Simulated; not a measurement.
Where the states of LaMg3 lie

```cif
data_structure
_symmetry_space_group_name_H-M 'Fm-3m'
_symmetry_Int_Tables_number 225
_cell_length_a 7.4930
_cell_length_b 7.4930
_cell_length_c 7.4930
_cell_angle_alpha 90.000
_cell_angle_beta 90.000
_cell_angle_gamma 90.000
_cell_volume 420.69
loop_
_atom_site_label
_atom_site_type_symbol
_atom_site_symmetry_multiplicity
_atom_site_Wyckoff_symbol
_atom_site_fract_x
_atom_site_fract_y
_atom_site_fract_z
_atom_site_occupancy
La1 La 4 a 0.00000 0.00000 0.00000 1
Mg1 Mg 4 b 0.50000 0.00000 0.00000 1
Mg2 Mg 8 c 0.25000 0.75000 0.75000 1
```

The runs use the primitive cell with vectors (0.000, 3.747, 3.747), (3.747, 0.000, 3.747), (3.747, 3.747, 0.000) Å, to which the k mesh refers.

The cell is COD entry 1522791, as deposited and not checked against the literature; nothing was relaxed. It is an old determination, and later ones may differ.

No spin–orbit coupling, which matters for the heavy atoms here.

Level of theory: DFT, LDA, all-electron LAPW, scalar-relativistic.

The runs use a Γ-centred 9×9×9 k mesh, Fermi–Dirac smearing of 0.03 eV, basis error target 0.5 meV/atom, no spin polarisation.

States per eV and cell, averaged over 0.6 eV, from -5.8 to 0.6 eV, with energies (bin centres) from the Fermi level; empty bins are left out. The partial columns, the largest 5 alone, are projections on Löwdin-orthogonalised atomic shells (those that the program's projection atoms carry: the occupied ones and, for some elements, an empty d or f shell; other empty shells have no column), summed over atoms of an element. Weights on diffuse s and p shells depend on that basis and aren't pure angular character.

```
E (eV)  total  La 5d  Mg 3s  La 6s  La 4f  La 5p
  -5.6   0.15   0.00   0.09   0.05   0.00   0.00
  -5.0   0.49   0.01   0.30   0.16   0.00   0.01
  -4.4   0.78   0.04   0.49   0.20   0.00   0.02
  -3.8   1.24   0.16   0.79   0.24   0.00   0.03
  -3.2   1.28   0.28   0.83   0.12   0.00   0.02
  -2.6   2.43   0.77   1.40   0.12   0.01   0.04
  -2.0   1.97   0.94   0.84   0.04   0.01   0.01
  -1.4   1.42   0.80   0.32   0.11   0.02   0.00
  -0.8   3.53   2.11   0.17   0.31   0.09   0.01
  -0.2   2.03   0.97   0.07   0.16   0.15   0.00
   0.4   1.82   0.89   0.10   0.22   0.25   0.00
```

(1) Which of the resolved shells contributes most within 0.3 eV of the Fermi level?

(2) Where is the centre of the filled La 5d states between -14 eV and the top of the filled states?

Answers

(1) La 5d, with 50 % of all states there; La 6s follows with 10 %.

(2) -1.50 eV from the Fermi level.

The run behind this (4 atoms in its input) took 54 s on one thread of Arm Neoverse V1, with a peak memory of 0.37 GiB. The command was `dft run input.yaml --threads 1 --pin off --max-ram 4096MiB --backend cpu --events-out ev --progress --plain --runs-dir out`. The host was shared, and the program was a development build.
